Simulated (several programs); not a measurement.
SrC2 (C2/c) from semi-empirical methods to plane-wave DFT

A 6-atom cell of SrC2 (C2/c) from a materials database, relaxed with r2SCAN in the unnamed code, was computed with several methods. Space group C2/c (No. 15), monoclinic; a = 7.040 Å, b = 4.455 Å, c = 7.721 Å, β = 107.3° in the conventional setting, 19.26 Å³ an atom. Sr is surrounded by 8 C at 2.76–2.99 Å; C is surrounded by 1 C at 1.25 Å and 4 Sr at 2.76–2.99 Å. Spin-unpolarised throughout; all numbers are computed.

```xyz
6
Lattice="3.5202 -2.2273 0.0194 3.5202 2.2273 0.0194 -2.3387 0.0000 7.3580" Properties=species:S:1:pos:R:3 pbc="T T T"
Sr    1.7662    1.4276    5.5378
Sr    2.9355   -1.4276    1.8589
C     0.6570   -0.6494    4.1029
C     2.8753   -0.6494    6.9728
C     1.8264    0.6494    0.4240
C     4.0447    0.6494    3.2938
```

Gaps and times are for a single point on this cell; volume and bulk modulus come from each method's own relaxation or energy curve at fixed shape, which is too stiff where a cell has free coordinates or axes. Times are rough, from shared hosts (Arm Neoverse V1; Arm Neoverse V2). Each method has its own mesh and cell size. A double dagger marks a value from a curve with shape and coordinates held. A star marks a curve whose lowest point is an end point. PM6 (MOPAC), PM7 (MOPAC), GFN1-xTB (tblite), GFN2-xTB (tblite) treat a cluster of cells at its zone centre, which samples few k points: where these miss a band edge, the gap comes out too large for that reason alone. Gaps from k meshes are read at a limited set of points (mesh, symmetry points, PBE's band edges), so each method's own least gap may be somewhat smaller. xTB and the PM methods were fitted mostly to molecules, and can miss a solid's gap by electronvolts. Minimal bases can be far off for gaps. Times of the plane-wave rungs are withheld (a dash), since they come from other jobs, hosts and meshes; the meshes of hybrids and Hartree-Fock don't converge their gaps to the digits shown. GLLB-SC's gap includes the derivative discontinuity. d marks a direct gap, i an indirect one (no mark: not told apart), a dash a value that wasn't computed or didn't pass its checks.

```json
{"method": "PBEsol", "kind": "semilocal", "gap (eV)": "–", "own volume (Å³/atom)": "18.66", "bulk modulus (GPa)": "–", "atoms computed": "6", "processor time": "–"}
{"method": "light PBE (260 eV, its own mesh)", "kind": "light plane-wave", "gap (eV)": "2.16 i", "own volume (Å³/atom)": "–", "bulk modulus (GPa)": "–", "atoms computed": "6", "processor time": "1.4 s"}
{"method": "PM6 (MOPAC)", "kind": "semi-empirical", "gap (eV)": "7.37", "own volume (Å³/atom)": "–", "bulk modulus (GPa)": "–", "atoms computed": "cluster", "processor time": "–"}
{"method": "PM7 (MOPAC)", "kind": "semi-empirical", "gap (eV)": "8.27", "own volume (Å³/atom)": "16.98*‡", "bulk modulus (GPa)": "–", "atoms computed": "cluster", "processor time": "–"}
{"method": "GFN1-xTB (tblite)", "kind": "tight binding", "gap (eV)": "2.95", "own volume (Å³/atom)": "–", "bulk modulus (GPa)": "–", "atoms computed": "cluster", "processor time": "–"}
{"method": "GFN2-xTB (tblite)", "kind": "tight binding", "gap (eV)": "2.09", "own volume (Å³/atom)": "17.77‡", "bulk modulus (GPa)": "61‡", "atoms computed": "cluster", "processor time": "–"}
{"method": "PBE/SZV (CP2K)", "kind": "small basis", "gap (eV)": "3.96 i", "own volume (Å³/atom)": "19.91‡", "bulk modulus (GPa)": "86‡", "atoms computed": "6", "processor time": "–"}
{"method": "PBE", "kind": "semilocal", "gap (eV)": "2.20 i", "own volume (Å³/atom)": "19.54", "bulk modulus (GPa)": "78‡", "atoms computed": "6", "processor time": "–"}
{"method": "LDA", "kind": "semilocal", "gap (eV)": "2.03 i", "own volume (Å³/atom)": "17.97", "bulk modulus (GPa)": "–", "atoms computed": "6", "processor time": "–"}
{"method": "PBE/DZVP (CP2K)", "kind": "small basis", "gap (eV)": "2.14 i", "own volume (Å³/atom)": "19.37‡", "bulk modulus (GPa)": "82‡", "atoms computed": "6", "processor time": "–"}
{"method": "r2SCAN", "kind": "semilocal", "gap (eV)": "2.53 i", "own volume (Å³/atom)": "19.26", "bulk modulus (GPa)": "83‡", "atoms computed": "6", "processor time": "–"}
{"method": "GLLB-SC (GPAW)", "kind": "model potential", "gap (eV)": "4.55", "own volume (Å³/atom)": "–", "bulk modulus (GPa)": "–", "atoms computed": "6", "processor time": "–"}
{"method": "LC-ωPBE", "kind": "hybrid", "gap (eV)": "8.80 i", "own volume (Å³/atom)": "–", "bulk modulus (GPa)": "–", "atoms computed": "6", "processor time": "–"}
{"method": "PBE+SOC", "kind": "semilocal", "gap (eV)": "2.20 i", "own volume (Å³/atom)": "–", "bulk modulus (GPa)": "–", "atoms computed": "6", "processor time": "–"}
{"method": "PBE0", "kind": "hybrid", "gap (eV)": "4.22 i", "own volume (Å³/atom)": "–", "bulk modulus (GPa)": "–", "atoms computed": "6", "processor time": "–"}
{"method": "HSE06", "kind": "hybrid", "gap (eV)": "3.48 i", "own volume (Å³/atom)": "–", "bulk modulus (GPa)": "–", "atoms computed": "6", "processor time": "–"}
{"method": "DDH-PBE0", "kind": "hybrid", "gap (eV)": "4.49 i", "own volume (Å³/atom)": "–", "bulk modulus (GPa)": "–", "atoms computed": "6", "processor time": "–"}
```

Against HSE06 (3.48 eV) the nearest gap at the points sampled is that of PBE/SZV (CP2K) (+0.49 eV) and the farthest that of LC-ωPBE (+5.33 eV). HSE06 is only a yardstick of convenience, and nearness to it can be luck.

Volumes against r2SCAN's: PBEsol -3.1 %, PBE +1.4 %, LDA -6.7 %.

Only the rows marked +SOC include spin-orbit coupling.
